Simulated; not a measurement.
All cells below were computed with PBE (plane-wave PAW, no spin polarisation, atoms fixed as given).

Question: Rank them by the largest positive Bader charge, smallest first.
A.
ThOs2 (420 eV, 8×8×8 mesh on the cell that ran, as a rule the primitive one, fermi-dirac 0.1 eV)
Space group Fd-3m:1 (No. 227). a = 7.734 Å, b = 7.734 Å, c = 7.734 Å, α = 90.00°, β = 90.00°, γ = 90.00°
```csv
atom,site,symmetry,x,y,z
Os,16c,.-3m,0.1250,0.1250,0.1250
Th,8b,-43m,0.0000,0.0000,0.5000
```
B.
MoSe2 (420 eV, 6×6×6 mesh on the cell that ran, as a rule the primitive one, fermi-dirac 0.1 eV)
Space group C2 (No. 5). a = 9.520 Å, b = 3.465 Å, c = 8.104 Å, α = 90.00°, β = 119.35°, γ = 90.00°
| atom | site | symmetry | x | y | z |
| --- | --- | --- | --- | --- | --- |
| Mo | 4c | 1 | 0.8452 | 0.0000 | 0.2982 |
| Se | 4c | 1 | 0.6440 | 0.5225 | 0.0312 |
| Se | 4c | 1 | 0.0977 | 0.4956 | 0.3933 |
C.
YBRh3 (420 eV, 8×8×8 mesh on the cell that ran, as a rule the primitive one, fermi-dirac 0.1 eV)
Space group Pm-3m (No. 221). a = 4.152 Å, b = 4.152 Å, c = 4.152 Å, α = 90.00°, β = 90.00°, γ = 90.00°
```csv
atom,site,symmetry,x,y,z
Y,1a,m-3m,0.0000,0.0000,0.0000
Rh,3c,4/mm.m,0.0000,0.5000,0.5000
B,1b,m-3m,0.5000,0.5000,0.5000
```

Answer: B (+0.92 e), A (+1.53 e), C (+1.66 e).

Origins: YBRh3, a database entry at a rescaled volume; MoSe2, a known structure type with other elements, at an estimated volume; ThOs2, a database entry at a rescaled volume. Caveats for one or more cells: many states at the Fermi level without spin polarisation, so a magnetic state may lie lower; the k mesh is coarse if the cell is a metal.

Time and hardware: 3 timed runs behind this (inputs of 5 to 6 atoms) took 35 to 78 s of wall time each, on one thread (processor not recorded). The program was a development build.
